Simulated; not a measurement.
# Na₃N (Pm-3m) under several functionals

Plane-wave DFT with scalar-relativistic PAW potentials. The same structure was relaxed (cell and atoms, symmetry kept) in separate runs at each level. No spin polarisation.

| level | cutoff (eV) | k mesh | V (Å³/atom) | a (Å) |
| --- | --- | --- | --- | --- |
| LDA | 420 | 10×10×10 | 24.539 | 4.613 |
| PBE+D3(BJ) | 420 | 10×10×10 | 25.586 | 4.678 |
| PBE | 420 | 10×10×10 | 26.667 | 4.743 |

Task: Where does r2SCAN (500 eV, k mesh 10×10×10) fall?

Result: V (Å³/atom) 26.103, a (Å) 4.709. Its volume is between those of PBE+D3(BJ) and PBE. The usual order of volumes, LDA < PBE, holds here (24.539, 26.667 Å³/atom). As a rule LDA overbinds; PBE's gradient term for exchange weakens bonds. Adding D3 to PBE changes the volume by -4.1 %; the term is attractive, so it pulls cells in. In metals the pairwise form ignores screening by the conduction electrons and often pulls in too far. r2SCAN lies 2.1 % under PBE in volume.

Timing: 4 timed runs behind this (inputs of 4 atoms) took 23 to 38 s of wall time each, on one thread of Arm Neoverse V1 (where recorded). Some hosts were shared with other jobs. The program was a development build.
